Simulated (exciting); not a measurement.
GeSe: equation of state with PBE

Crystal: GeSe.

```
CELL_PARAMETERS angstrom
0.00000 2.80845 2.80845
2.80845 0.00000 2.80845
2.80845 2.80845 0.00000
ATOMIC_POSITIONS crystal
Se 0.50000 0.50000 0.50000
Ge 0.00000 0.00000 0.00000
```

Measurements of this composition are mostly on another form, of space group No. 62.

- Program: exciting sodium
- Task: equation of state
- Functional: PBE
- Potentials or basis: all-electron LAPW+lo, shipped species files, valence relativity iora*
- rgkmax: 9
- k mesh: 8 × 8 × 8
- Occupations: fermi-dirac, width 0.05 eV
- Spin: no spin polarisation

```
Equilibrium volume                      : 22.67 Å³/atom
Bulk modulus                            : 58 GPa
Pressure derivative of the bulk modulus : 3.8 (rough: it moves with the points fitted)
```

Energy against volume, from the lowest point:
| volume (Å³/atom) | energy (meV/atom) |
| --- | --- |
| 20.822 | 31.38 |
| 21.265 | 17.35 |
| 21.708 | 7.84 |
| 22.151 | 2.36 |
| 22.594 | 0.00 |
| 23.037 | 0.78 |
| 23.481 | 5.03 |
